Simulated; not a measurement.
The system is YbS.

```xyz
2
Lattice="0.0000 2.8385 2.8385 2.8385 0.0000 2.8385 2.8385 2.8385 0.0000" Properties=species:S:1:pos:R:3 pbc="T T T"
Yb    2.8385    2.8385    2.8385
S     0.0000    0.0000    0.0000
```

Base run:

* Program: an electronic-structure code
* Functional: LDA
* Potentials or basis: built-in PAW
* Cutoff: 420 eV
* Density cutoff: 1680 eV
* k mesh: 6 × 6 × 6
* Occupations: fermi-dirac, width 0.05 eV
* Spin: non-collinear spin, ferromagnetic start, spin-orbit coupling
* Starting moments: [[0.0, 0.0, 1.0], [0.0, 0.0, 0.0]] μB

Its results: band gap on the k mesh none (metal or under the smearing width); pressure -9.6 GPa; net moment 0.00 μB per cell.

Q: The run is repeated on the same cell with these changes: functional from LDA to r2SCAN; cutoff from 420 eV to 500 eV; density cutoff from 1680 eV to 2000 eV; moments at the start from [0.0, 0.0, 1.0, 0.0, 0.0, 0.0] to [0.71, 0.71, 0.0, 0.0, 0.0, 0.0]. What comes out?

A: Band gap on the k mesh none (metal or under the smearing width); pressure -4.7 GPa; net moment 0.00 μB per cell.

Caveats: without U or exact exchange the f levels are misplaced, which can close gaps and shift moments and volumes; the PAW data sets come from PBE, with cores solved anew for the run's functional, which leaves a small shift of forces and pressure; the magnetic or orbital state may not be the lowest (some runs).

Not every run made on this cell is shown here.

Wall-clock times with 2 atoms in the input: LDA band structure with spin-orbit coupling, 38 s on 2 threads of Arm Neoverse V1; r2SCAN band structure with spin-orbit coupling, 2.3 min on 2 threads of Intel Xeon Platinum 8259CL (Skylake/Cascade Lake). The times give a sense of scale, and aren't a controlled comparison. The hosts were shared, so the times are rough. The program was a development build.
